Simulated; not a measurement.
Runs of the program on HgSe. Symmetry: F-43m, No. 216, cubic system. The conventional cell has a = 6.078 Å, b = 6.078 Å, c = 6.078 Å, α = 90.00°, β = 90.00°, γ = 90.00°. Hg (site symmetry -43m) is surrounded by 4 Se at 2.63 Å. Se (site symmetry -43m) has 4 Hg at 2.63 Å as nearest neighbours.

| level | pressure (GPa) | relaxed volume (Å³/atom) |
| --- | --- | --- |
| RPBE | 0.0 | 32.07 |
| BLYP | 0.0 | 33.03 |
| LDA | 0.0 | 27.87 |
| PBEsol | 0.0 | (b) |
| revPBE | 0.0 | (a) |

Alike in all rows: task relaxation of cell and atoms; potentials or basis all-electron LAPW, scalar-relativistic; no spin polarisation; cell relaxed; k mesh 8 × 8 × 8; smearing fermi-dirac 0.05 eV; basis error allowed 0.001 eV/atom.

Fill in the values left out.

(a) 31.67; (b) 28.86.

Caveats: the volume moved by over 15 % (some runs).

Runs at the PBE level aren't shown here.

Timing: 5 timed runs behind this (inputs of 2 atoms) took 45 to 73 s of wall time each (median 70 s), on one thread of Arm Neoverse V2. The hosts were shared, and the program was a development build.
